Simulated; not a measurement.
**Gradients around a point defect in WO3 with fluorine replacing O**

Defect: fluorine replacing O, cell charge +1, 32 atoms; a supercell of WO3 (space group Pm-3m) built from a computed structure from the Materials Project (it need not be an observed phase), with the ions relaxed around the defect (PBE).

```cif
data_W8O23F
_symmetry_space_group_name_H-M 'P4/mmm'
_symmetry_Int_Tables_number 123
_cell_length_a 7.6124
_cell_length_b 7.6124
_cell_length_c 7.6124
_cell_angle_alpha 90.000
_cell_angle_beta 90.000
_cell_angle_gamma 90.000
loop_
_atom_site_label
_atom_site_type_symbol
_atom_site_symmetry_multiplicity
_atom_site_Wyckoff_symbol
_atom_site_fract_x
_atom_site_fract_y
_atom_site_fract_z
W1 W 2 g 0.0000 0.0000 0.7393
W3 W 4 i 0.0000 0.5000 0.7504
W7 W 2 h 0.5000 0.5000 0.7500
F F 1 a 0.0000 0.0000 0.0000
O10 O 1 b 0.0000 0.0000 0.5000
O11 O 2 f 0.0000 0.5000 0.0000
O12 O 2 e 0.0000 0.5000 0.5000
O15 O 1 c 0.5000 0.5000 0.0000
O16 O 1 d 0.5000 0.5000 0.5000
O17 O 8 s 0.0000 0.2470 0.7537
O21 O 8 t 0.5000 0.2491 0.7500
```

One atom of each set is listed.

Computed with an electronic-structure code: DFT, PBE, plane waves and PAW, scalar-relativistic, 420 eV cutoff, Γ-centred 3×3×3 k-points, Fermi–Dirac smearing 0.01 eV, cell charge +1.

V_zz is the principal component of the electric field gradient with the largest magnitude, η = (V_xx − V_yy)/V_zz and C_Q = eQV_zz/h.

Moments used: Q(17O) = -25.58 mb. A dash for C_Q marks nuclei without such a moment.

Problem. List the sites by distance from the defect with their parameters.

Solution. The run is not spin-polarised.

| site | atoms alike | distance (Å) | V_zz (10²¹ V/m²) | η | C_Q (MHz) |
| --- | --- | --- | --- | --- | --- |
| F | 1 | 0.00 | 13.41 | 0.00 | – |
| W1 | 2 | 1.98 | 32.5 | 0.00 | – |
| O17 | 8 | 2.66 | 3.22 | 0.88 | -1.99 |
| O10 | 1 | 3.81 | 4.28 | 0.00 | -2.65 |
| O11 | 2 | 3.81 | -2.97 | 0.77 | 1.84 |
| W3 | 4 | 4.25 | 11.82 | 0.62 | – |
| W7 | 2 | 5.71 | -3.38 | 0.00 | – |
| O16 | 1 | 6.59 | 2.88 | 0.00 | -1.78 |

The nearest sites are listed, then the nearest (where missing) and the farthest of each element: 8 of 11 sites, with |V_zz| up to 2.88 on the others.

In the pure host the sites of O aren't cubic and carry a gradient already, which isn't given here, so their values aren't the defect's effect alone. Those of W are cubic there, without a gradient.

The impurity has 2 W at 1.98 Å, angle 180°.

The defect repeats with the cell of 32 atoms, so it feels its images. O10, O11, W3, W7 and O16 lie about as near to a second image as to the first, so V_zz and η there (zeros too) aren't those beside a lone defect. The relaxation keeps the site symmetry 4/mmm of the start, so the impurity can't leave its site, and an angle of 180° at it is imposed, not found; a start off the site could end lower. This high-symmetry form of WO3 is unstable when cold, to off-centring of W and tilts of the octahedra. The symmetry of the cell holds that distortion back, wholly or in part, and it would change the field gradients, the more the larger the distortion. A uniform background compensates the cell's charge. Without spin–orbit coupling the gradients at and beside W can be off by some per cent, at some sites by far more. Where η is near 1 the sign of V_zz means little.

Time and hardware: the run behind this (32 atoms in its input) took 2 min (wall time) on one thread of Intel Xeon Platinum 8375C (Ice Lake). Command: `dft run input.yaml --threads 1 --pin off --max-ram 3072MiB --backend cpu --events-out ev --progress --plain --runs-dir out`. The machine was shared, and the program was a development build.
